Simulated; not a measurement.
Crystal: La3In.

```
La In
1.0
     5.11000    0.00000    0.00000
     0.00000    5.11000    0.00000
     0.00000    0.00000    5.11000
La In
3 1
Direct
  0.50000 0.50000 0.00000
  0.50000 0.00000 0.50000
  0.00000 0.50000 0.50000
  0.00000 0.00000 0.00000
```

| Property | Result |
| --- | --- |
| Program | unnamed code |
| Task | single point |
| Functional | PBEsol |
| Potentials or basis | all-electron LAPW, scalar-relativistic |
| Cutoff | 132 eV (chosen from the basis error) |
| Basis error allowed | 0.001 eV/atom |
| k mesh | 5 × 5 × 5 |
| Occupations | fermi-dirac, width 0.05 eV |
| Spin | no spin polarisation |

On this cell: pressure -3.1 GPa; largest force zero by symmetry; band gap on the k mesh none (metal or under the smearing width).

The same run follows on a disturbed copy (atoms moved at random, drawn with an rms of 0.05 Å):

```
La In
1.0
     5.11000    0.00000    0.00000
     0.00000    5.11000    0.00000
     0.00000    0.00000    5.11000
La In
3 1
Direct
  0.49330 0.48952 0.99673
  0.50671 0.00697 0.49005
  0.00548 0.49609 0.50516
  0.99551 0.99143 0.00673
```

**Question.** What does the disturbed cell give?

**Answer.** The energy (extrapolated to zero smearing) moves by +3.5 meV/atom; pressure -3.1 GPa; largest force 0.242 eV/Å; band gap on the k mesh none (metal or under the smearing width).

Forces in eV/Å, atoms in the order of the input:
```
La   0.042  0.101  0.040
La  -0.001 -0.237  0.050
La  -0.103  0.082  0.006
In   0.062  0.053 -0.095
```

Stress tensor (GPa, compression positive):
```
-3.08 -0.01 -0.06
-0.01 -3.16  0.01
-0.06  0.01 -3.07
```

Time and hardware: of two timed runs behind this (PBEsol single point; inputs of 4 atoms), the shorter took 3.9 s of wall time and the longer 43 s, on 4 threads of Arm Neoverse V2. Launch command: `dft run input.yaml --threads 4 --pin off --max-ram 12288MiB --backend cpu --events-out ev --progress --plain --runs-dir out`. The hosts were shared, so the times are rough. The program was a development build.
